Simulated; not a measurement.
# CsH (Pm-3m): further runs

One crystal, CsH, is run at these levels: LDA, PBEsol; tasks: band structure.

All numbers are computed with an electronic-structure code; they aren't measurements. Logs are shortened: lines on timing, memory, paths and dates and some standing lists are left out, and cuts for length are marked.

### 1 The crystal as given

Symmetry: Pm-3m, No. 221, cubic system. Conventional cell: a = 3.818 Å, b = 3.818 Å, c = 3.818 Å, α = 90.00°, β = 90.00°, γ = 90.00°. Cs (site symmetry m-3m) is surrounded by 8 H at 3.31 Å. H (site symmetry m-3m) has 8 Cs at 3.31 Å as nearest neighbours.

The cell comes from a database or a generator and needn't be the stable form of this composition.

### 2 Band structure, LDA

File input.yaml:

```yaml
crystal:
  lattice:
    - [3.81840854, 0.0, 0.0]
    - [0.0, 3.81840854, 0.0]
    - [0.0, 0.0, 3.81840854]
  atoms:
    - { symbol: Cs, position: [0.0, 0.0, 0.0] }
    - { symbol: H, position: [0.5, 0.5, 0.5] }
kpoints:
  mp_grid: { grid: [5, 5, 5] }
  band_path:
    path:
      - [0.0, 0.0, 0.0]
      - [0.0, 0.5, 0.0]
      - [0.5, 0.5, 0.0]
      - [0.0, 0.0, 0.0]
      - [0.5, 0.5, 0.5]
      - [0.0, 0.5, 0.0]
    npoints: 6
scf:
  occupations: { method: fermi_dirac, width: 0.05 }
hamiltonian:
  xc: lda
  pseudopotentials: { kind: all_electron, lapw: { basis_error: 0.001 } }
output:
  forces: true
  stress: true
  eigenvalues: true
```

Potentials or basis: all-electron LAPW, scalar-relativistic.

Started as:

```sh
> dft run input.yaml --threads 1 --pin off --max-ram 3072MiB --backend cpu --events-out ev --progress --plain --runs-dir out
```

The program printed:

```text
Warning: RAYON_NUM_THREADS=1 ignored (pool sized by the plan → 1); use --threads N
LAPW: plane waves up to 5.109 Å⁻¹, error target 1.0e-3 eV per atom; small_component_spin mean_spin; H in spheres of 1.398 Å, 1 of its electrons in bands, Dirac shells []; Cs in spheres of 1.909 Å, 25 of its electrons in bands, Dirac shells [] (how accurate: hamiltonian.pseudopotentials.lapw.basis_error, Limitations)
Engine: dft, aarch64-unknown-linux-gnu
Pseudopotentials: kind: all_electron
Pseudopotential: Cs, LAPW, valence charge 25, lapw/all_electron/scalar/gaussian/Cs, Koelling and Harmon's equation, gaussian nucleus
Pseudopotential: H, LAPW, valence charge 1, lapw/all_electron/scalar/gaussian/H, Koelling and Harmon's equation, gaussian nucleus
Functional definition: SPW92
  exchange = slater_x
  correlation = pw_c
Crystal: 2 atoms, lattice volume = 55.673 Å³
Basis set: ecut = 99.43644998577088 eV, 123 PW (Γ), exchange–correlation at level 2
Bands: 17, of which v1, the nominal top of the filled ones, is band 13 counted from 1 (12 counted from 0)
Symmetry: 48 space group operations
Space group: Pm-3m (ITA 221), of the structure as read, at distance tolerance 3.8e-5 Å
k-points: 10 of 125
Non-local potential: Cs, projectors of the file, none
Non-local potential: H, projectors of the file, none
Initial density: superposition of atomic densities (chi_scale 0.1, normalization cell, long waves kept (reshape's long-wave potential 0.00 eV rms))
Initial wavefunctions: plane waves of lowest kinetic energy (no species holds an atomic orbital)
Functional: x = slater, c = lda
iter 1 solved again at ethr=2.65e-3 eV; its pass at ethr=1.00e-1 eV (dr2=6.89e-1 eV) is discarded
SCF iter   1: F=—  HF=-211736.569590 eV  |F-HF|=—  |Δ(HF+E_count)|=         —  Δρ=2.26e-2  dr2=6.89e-1  ethr=2.65e-3  ⟨swp⟩=2.0  Hψ=1144  notcnv=0
preconditioner: auto → Resta (q_TF=auto, 2.403 Å⁻¹)  ε∞=2.5  [insulator: Δε(μ)=4.476 eV  Ē_g=11.481 eV  σ=0.050 eV  W_gap=1.00  n_scr=18 (ndim 8)  ℏωp=14.1 eV  f_vac=0.000  D(μ)=0.00/eV (n_scr^D=0)  ε∞_Penn≈2.5]
SCF iter   2: F=—  HF=-211735.910000 eV  |F-HF|=—  |Δ(HF+E_count)|=   6.60e-1  Δρ=9.54e-3  dr2=1.38e-1  ethr=2.65e-3  ⟨swp⟩=3.0  Hψ=544  notcnv=0
SCF iter   3: F=—  HF=-211735.872597 eV  |F-HF|=—  |Δ(HF+E_count)|=         —  Δρ=3.91e-3  dr2=2.52e-2  ethr=5.30e-4  ⟨swp⟩=2.1  Hψ=587  notcnv=0  defer=1
the basis was enlarged: its passes take 127.5 KiB over the memory plan, 1 of 1 planned eigensolver slots
iter 4 solved again at ethr=3.32e-6 eV; its pass at ethr=9.68e-5 eV (dr2=8.64e-4 eV) is discarded
SCF iter   4: F=—  HF=-211735.875273 eV  |F-HF|=—  |Δ(HF+E_count)|=   2.68e-3  Δρ=7.08e-4  dr2=8.62e-4  ethr=3.32e-6  ⟨swp⟩=2.0  Hψ=895  notcnv=0
SCF iter   5: F=—  HF=-211735.874233 eV  |F-HF|=—  |Δ(HF+E_count)|=   1.04e-3  Δρ=1.82e-4  dr2=4.49e-5  ethr=3.32e-6  ⟨swp⟩=2.0  Hψ=550  notcnv=0
SCF iter   6: F=—  HF=-211735.874244 eV  |F-HF|=—  |Δ(HF+E_count)|=   1.09e-5  Δρ=6.88e-5  dr2=4.11e-6  ethr=1.73e-7  ⟨swp⟩=2.1  Hψ=551  notcnv=0
SCF iter   7: F=—  HF=-211735.874243 eV  |F-HF|=—  |Δ(HF+E_count)|=   5.37e-7  Δρ=1.29e-5  dr2=1.72e-7  ethr=1.58e-8  ⟨swp⟩=2.3  Hψ=553  notcnv=0
SCF iter   8: F=-211735.874243 eV  HF=-211735.874243 eV  |F-HF|=1.90e-8  |Δ(HF+E_count)|=   8.76e-8  Δρ=3.04e-6  dr2=1.21e-8  ethr=6.63e-10  ⟨swp⟩=2.7  Hψ=557  notcnv=0
SCF 1 converged in 8 iterations: F = -211735.874243 eV  dr2 = 1.21e-8
NSCF: frozen V_eff on 31 k-points
SCF converged after 8 iterations
Free energy (F): -211735.874243 eV
Harris-Foulkes:  -211735.874243 eV  (|F-HF|=1.90e-8)
Internal energy: -211735.874243 eV  (E = F + TS)
E sigma→0 (E₀):  -211735.874243 eV
Fermi energy:    7.566037 eV
--- Per-component energies (eV) ---
  E_band       = -1548.535782
  E_kinetic    = 225030.072962
  E_xc         = -5082.662577
  E_electrostatic = -431683.284628  (all electrons and nuclei)
  E_smearing   = -0.000000  (= −TS)
  E_closure    = 0.000000  (closes the sum)
  E_atoms      = -211730.969505  (free atoms, spherical and without spin; not in F)
  Σ components = -211735.874243   (vs F -211735.874243, Δ=0.00e0)
  Basis errors (estimates in eV, not in F): energy 1.7e-4 per atom: plane waves 1.4e-4 (1.0e-4 summed), levels above the bands 1.5e-45, relativity 1.3e-9, radial functions 3.0e-5, core shells 5.4e-7; eigenvalues (radial functions only) 2.0e-5; not estimated: angular momenta, meshes, grids; target (lapw.basis_error) 1.0e-3; muffin-tin radii H 1.398 Å, Cs 1.909 Å
--- Forces (eV/Å), atoms counted from 1 ---
  atom   1  Cs    -0.00000000    -0.00000000     0.00000000
  atom   2  H      0.00000000    -0.00000000     0.00000000
  max |Σ_I F_I| component: 2.66e-31 eV/Å
--- Stress (GPa, compression-positive) ---
       -1.940428       0.000000       0.000000
        0.000000      -1.940428       0.000000
        0.000000       0.000000      -1.940428
  P = ⅓ Tr σ = -1.9404 GPa (-19.404 kbar)
--- Band table (eV; the first three rows and the last of 10) ---
  k-point 0: bands = ["-148.6598", "-148.6598", "-148.6598", "-62.5176", "-62.5176", "-62.5132", "-62.5132", "-62.5132", "-15.4484", "-1.4464", "-1.4464", "-1.4464", "4.3474", "9.5644", "9.5644", "13.4354", "15.8429"]
  k-point 1: bands = ["-148.6598", "-148.6598", "-148.6598", "-62.5176", "-62.5175", "-62.5132", "-62.5132", "-62.5132", "-15.3951", "-2.0679", "-1.3921", "-1.3921", "4.9254", "9.7943", "10.0770", "12.8013", "13.8392"]
  k-point 2: bands = ["-148.6598", "-148.6598", "-148.6598", "-62.5176", "-62.5173", "-62.5132", "-62.5132", "-62.5132", "-15.3060", "-2.8843", "-1.3015", "-1.3015", "5.9549", "9.0812", "10.2643", "12.5475", "12.5475"]
  k-point 9: bands = ["-148.6598", "-148.6598", "-148.6598", "-62.5171", "-62.5171", "-62.5133", "-62.5133", "-62.5133", "-15.0391", "-2.4075", "-2.3782", "-2.3782", "6.0282", "9.3164", "9.3164", "10.2196", "15.4324"]
```

bands.tsv:

```text
# k_distance	band_0	band_1	band_2	band_3	band_4	band_5	band_6	band_7	band_8	band_9	band_10	band_11	band_12	band_13	band_14	band_15	band_16
# fermi_ev = 7.566037
# lock_threshold_ev = 1e-6
# [0, 0, 0] at k_distance = 0.000000
[... 12 lines left out ...]
0.548499	-156.225831	-156.225830	-156.225830	-70.083657	-70.083378	-70.079260	-70.079260	-70.079208	-22.897031	-10.241421	-8.892932	-8.892932	-1.938850	1.945982	2.551721	5.280822	5.280822
0.685624	-156.225831	-156.225830	-156.225830	-70.083656	-70.083309	-70.079271	-70.079271	-70.079208	-22.867389	-10.487792	-8.862837	-8.862837	-1.542550	1.424497	2.727138	4.929323	4.929323
[... 23 lines left out ...]
5.203704	-156.225831	-156.225830	-156.225830	-70.083617	-70.083271	-70.079280	-70.079279	-70.079217	-22.836997	-10.534745	-8.961802	-8.944364	-1.482974	1.535945	3.077616	4.253291	5.144514
5.397628	-156.225831	-156.225830	-156.225830	-70.083655	-70.083284	-70.079275	-70.079275	-70.079207	-22.856437	-10.574475	-8.851727	-8.851727	-1.365706	1.193358	2.797748	4.809975	4.809975
```

Run time: 2.7 s. Hardware: 1 thread of Arm Neoverse V2, shared host; peak memory 0.21 GiB.

Results:

- Free energy: -211735.8742 eV
- Pressure: -1.9 GPa
- Band gap along the path: 2.30 eV, indirect (least direct gap 2.49 eV)

Levels at the corners of the path, in eV from the valence-band top:
| point | band 11 | band 12 | band 13 | band 14 | band 15 | band 16 |
| --- | --- | --- | --- | --- | --- | --- |
| Γ | -7.91 | -7.91 | -2.11 | 3.10 | 3.10 | 6.98 |
| X | -7.75 | -7.75 | -0.26 | 2.30 | 3.90 | 5.92 |
| M | -9.15 | -7.60 | -1.31 | 4.14 | 6.24 | 6.43 |
| Γ | -7.91 | -7.91 | -2.11 | 3.10 | 3.10 | 6.98 |
| R | -8.91 | -8.91 | 0.00 | 2.49 | 2.49 | 2.49 |
| X | -7.75 | -7.75 | -0.26 | 2.30 | 3.90 | 5.92 |

Caveat: spin-orbit coupling is left out, which moves the levels of the heavy elements.

### 3 Band structure, LDA, spin-orbit coupling, no magnetisation

input.yaml: that of step 2 with these lines changed.

```diff
@@ -24,2 +24,5 @@
   pseudopotentials: { kind: all_electron, lapw: { basis_error: 0.001 } }
+magnetization:
+  noncollinear: true
+  spin_orbit: true
 output:
```

Potentials or basis: all-electron LAPW, relativistic spinors.

Started as:

```sh
> dft run input.yaml --threads 1 --pin off --max-ram 3072MiB --backend cpu --events-out ev --progress --plain --runs-dir out
```

It took 20 s on 1 thread of Arm Neoverse V2, shared host; peak memory 0.31 GiB.

The run converged. Its results:

```
Free energy             : -211827.0619 eV
Pressure                : -1.9 GPa
Band gap along the path : 2.30 eV, indirect (least direct gap 2.48 eV)
```

Levels at the corners of the path, in eV from the valence-band top:
```csv
point,band 22,band 23,band 24,band 25,band 26,band 27,band 28,band 29,band 30,band 31
Γ,-7.36,-7.36,-7.36,-2.11,-2.11,3.11,3.11,3.11,3.11,6.98
X,-8.04,-7.18,-7.18,-0.25,-0.25,2.30,2.30,3.91,3.91,5.90
M,-8.69,-7.38,-7.38,-1.31,-1.31,4.14,4.14,6.24,6.24,6.25
Γ,-7.36,-7.36,-7.36,-2.11,-2.11,3.11,3.11,3.11,3.11,6.98
R,-8.43,-8.43,-8.43,0.00,0.00,2.48,2.48,2.48,2.48,2.52
X,-8.04,-7.18,-7.18,-0.25,-0.25,2.30,2.30,3.91,3.91,5.90
```

### 4 Band structure, LDA

input.yaml: that of step 3 with these lines changed.

```diff
@@ -9,3 +9,3 @@
 kpoints:
-  mp_grid: { grid: [5, 5, 5] }
+  mp_grid: { grid: [7, 7, 7] }
   band_path:
@@ -18,3 +18,3 @@
       - [0.0, 0.5, 0.0]
-    npoints: 6
+    npoints: 12
 scf:
@@ -24,5 +24,2 @@
   pseudopotentials: { kind: all_electron, lapw: { basis_error: 0.001 } }
-magnetization:
-  noncollinear: true
-  spin_orbit: true
 output:
```

Potentials or basis: all-electron LAPW, scalar-relativistic.

Started as:

```sh
> dft run input.yaml --threads 1 --pin off --max-ram 3072MiB --backend cpu --events-out ev --progress --plain --runs-dir out
```

Wall time 5.8 s (1 thread of Arm Neoverse V1, shared host); peak memory 0.22 GiB.

Results (log left out):

- Free energy: -211735.8739 eV
- Pressure: -1.9 GPa
- Band gap along the path: 2.30 eV, indirect (least direct gap 2.49 eV)

Levels at the corners of the path, in eV from the valence-band top:
| point | band 9 | band 10 | band 11 | band 12 | band 13 | band 14 | band 15 | band 16 | band 17 |
| --- | --- | --- | --- | --- | --- | --- | --- | --- | --- |
| Γ | -21.91 | -7.91 | -7.91 | -7.91 | -2.11 | 3.10 | 3.10 | 6.98 | 9.38 |
| X | -21.75 | -9.47 | -7.75 | -7.75 | -0.26 | 2.30 | 3.90 | 5.92 | 5.92 |
| M | -21.60 | -9.15 | -9.15 | -7.60 | -1.31 | 4.14 | 6.24 | 6.43 | 6.43 |
| Γ | -21.91 | -7.91 | -7.91 | -7.91 | -2.11 | 3.10 | 3.10 | 6.98 | 9.38 |
| R | -21.46 | -8.91 | -8.91 | -8.91 | 0.00 | 2.49 | 2.49 | 2.49 | 10.76 |
| X | -21.75 | -9.47 | -7.75 | -7.75 | -0.26 | 2.30 | 3.90 | 5.92 | 5.92 |

Caveat: spin-orbit coupling is left out, which moves the levels of the heavy elements.

### 5 Band structure, PBEsol

input.yaml: that of step 4 with these lines changed.

```diff
@@ -22,3 +22,3 @@
 hamiltonian:
-  xc: lda
+  xc: pbesol
   pseudopotentials: { kind: all_electron, lapw: { basis_error: 0.001 } }
```

Started as:

```sh
> dft run input.yaml --threads 1 --pin off --max-ram 3072MiB --backend cpu --events-out ev --progress --plain --runs-dir out
```

It took 5.3 s on 1 thread of Arm Neoverse V1, shared host; peak memory 0.22 GiB.

It converged, with:

```yaml
Free_energy: -211816.5718 eV
Pressure: -0.9 GPa
Band_gap_along_the_path: 2.45 eV, indirect (least direct gap 2.58 eV)
```

Levels at the corners of the path, in eV from the valence-band top:
| point | band 9 | band 10 | band 11 | band 12 | band 13 | band 14 | band 15 | band 16 | band 17 |
| --- | --- | --- | --- | --- | --- | --- | --- | --- | --- |
| Γ | -21.83 | -7.88 | -7.88 | -7.88 | -2.05 | 3.24 | 3.24 | 7.09 | 9.43 |
| X | -21.67 | -9.42 | -7.72 | -7.72 | -0.26 | 2.45 | 4.04 | 6.00 | 6.00 |
| M | -21.52 | -9.10 | -9.10 | -7.58 | -1.28 | 4.30 | 6.28 | 6.52 | 6.52 |
| Γ | -21.83 | -7.88 | -7.88 | -7.88 | -2.05 | 3.24 | 3.24 | 7.09 | 9.43 |
| R | -21.38 | -8.87 | -8.87 | -8.87 | 0.00 | 2.58 | 2.58 | 2.58 | 10.95 |
| X | -21.67 | -9.42 | -7.72 | -7.72 | -0.26 | 2.45 | 4.04 | 6.00 | 6.00 |

Caveat: spin-orbit coupling is left out, which moves the levels of the heavy elements.

### 6 Summary

| level | potentials or basis | spin | k mesh | cutoff (eV) | pressure (GPa) |
| --- | --- | --- | --- | --- | --- |
| LDA | all-electron LAPW, scalar-relativistic | off | 5 × 5 × 5 | 99 | -1.9 |
| LDA | all-electron LAPW, relativistic spinors | SOC, no magnetisation | 5 × 5 × 5 | 99 | -1.9 |
| LDA | all-electron LAPW, scalar-relativistic | off | 7 × 7 × 7 | 99 | -1.9 |
| PBEsol | all-electron LAPW, scalar-relativistic | off | 7 × 7 × 7 | 100 | -0.9 |

Alike in all rows: task band structure; cell as given; smearing fermi-dirac 0.05 eV; basis error allowed 0.001 eV/atom.

Caveats: spin-orbit coupling is left out, which moves the levels of the heavy elements (some runs).

Compare energies only between runs with the same functional and basis.
